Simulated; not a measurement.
Denser forms of SbPd

Computed with DFT PBE, scalar-relativistic, plane waves, PAW. Cutoff 420 eV, Γ-centred meshes of about 0.25 Å⁻¹ or finer for metals and 0.3 Å⁻¹ for insulators (2π included), Gaussian smearing. No spin polarisation.

All energies are static (0 K, no zero-point motion). A is the lowest cell of a structure search and has the structure of a cell as deposited in COD; the others are further forms relaxed alike. Coordination counts Sb atoms around Pd (those within 1.25 times the shortest such distance or 1.15 times the sum of covalent radii, 1.27 where that leaves under three; a plus sign parts nearer from farther groups).

```tsv
form	structure	conventional cell	coordination	V (Å³/atom)	E over A (meV/atom)
A	nickel arsenide type, P6_3/mmc	a = 4.142 Å, c = 5.689 Å	Pd 6	21.13	0
B	P-62m	a = 5.880 Å, c = 4.390 Å	Pd 5+1	21.90	183
C	caesium chloride type, Pm-3m	a = 3.413 Å	Pd 8	19.88	169
```

Problem. Which form overtakes A first under pressure, and at about what pressure, if compression is neglected?

Solution. With H = E + PV and fixed volumes, the enthalpies cross at P = ΔE/(V_A − V), and 1 eV/Å³ = 160.2 GPa. For C: 0.169 eV / 1.25 Å³ = 22 GPa. C comes first. B is not clearly denser than A, so pressure doesn't help it. The more open form is usually the softer one, so ΔV shrinks under load and the true crossing tends to lie higher; other dense phases may step in before it.

For metals, differences of a few meV/atom aren't resolved. These runs have no spin–orbit coupling, which can matter for Sb. Trial moments fell under 0.15 μB along the way in P-62m and Pm-3m; another start might hold them. With atoms moved at random, A came back. B and C had no clear such test and can be saddle points. Some candidate types were left out of the draw beforehand, so a known form may be missing.

Wall time of the runs, where recorded: PBE single point (2 runs, 2 to 6 atoms), 7.5 to 50 s each on one thread; PBE cell relaxation (4 runs, 2 to 6 atoms), 46 s to 4.9 min each on one thread; PBE phonon run, 8.2 min on 3 threads. They ran on Intel Xeon at 2.5 GHz (Skylake/Cascade Lake). Launch command of the longest: `dft run input.yaml --threads 3 --pin off --max-ram 7680MiB --backend cpu --events-out ev --progress --plain --runs-dir out`. This isn't a like-for-like benchmark. The hosts were shared, so the times are rough. The program was a development build.
